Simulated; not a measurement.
**A crystal of composition SO2 at more than one level of theory**

Plane-wave PAW calculations, scalar-relativistic unless spin-orbit coupling is named; Γ-centred meshes, relaxations with the symmetry kept. Pressure is positive in compression. No spin polarisation at the first level.

Settings: cutoff 420 eV, Γ-centred mesh 4×6×6 on the computed 6-atom cell, Gaussian smearing of 0.02 eV; no spin polarisation.

Structure relaxed with PBE+D3(BJ):

Space group Aea2 (No. 41). a = 6.097 Å, b = 5.910 Å, c = 6.180 Å, α = 90.00°, β = 90.00°, γ = 90.00°
```tsv
atom	site	symmetry	x	y	z
S	4a	..2	0.0000	0.5000	0.4963
O	8b	1	0.1387	0.1536	0.1198
```

**Question.** What changes with r2SCAN (relaxed anew)?

**Answer.**
```tsv
level	cell	cutoff (eV)	k mesh	primitive cell	V (Å³/atom)	P (GPa; residual where relaxed)	gap on mesh (eV)
PBE+D3(BJ)	relaxed	420	4×6×6	a = 6.10 Å, b = 4.28 Å, c = 4.28 Å, α = 87.44°, β = 90.00°, γ = 90.00°	18.6	0.00	2.63
r2SCAN	relaxed	500	4×6×6	a = 5.99 Å, b = 4.29 Å, c = 4.29 Å, α = 87.27°, β = 90.00°, γ = 90.00°	18.4	0.01	3.02
```

The start is a cell measured at 143 K (doi:10.1107/S0365110X5200109X), with 18.45 Å³ an atom; a static calculation leaves out thermal expansion, so the difference isn't the functional's error alone.

Cost: 2 runs of about 1.7 core-minutes in all, on Intel Xeon 6975P-C (Granite Rapids) (shared hosts).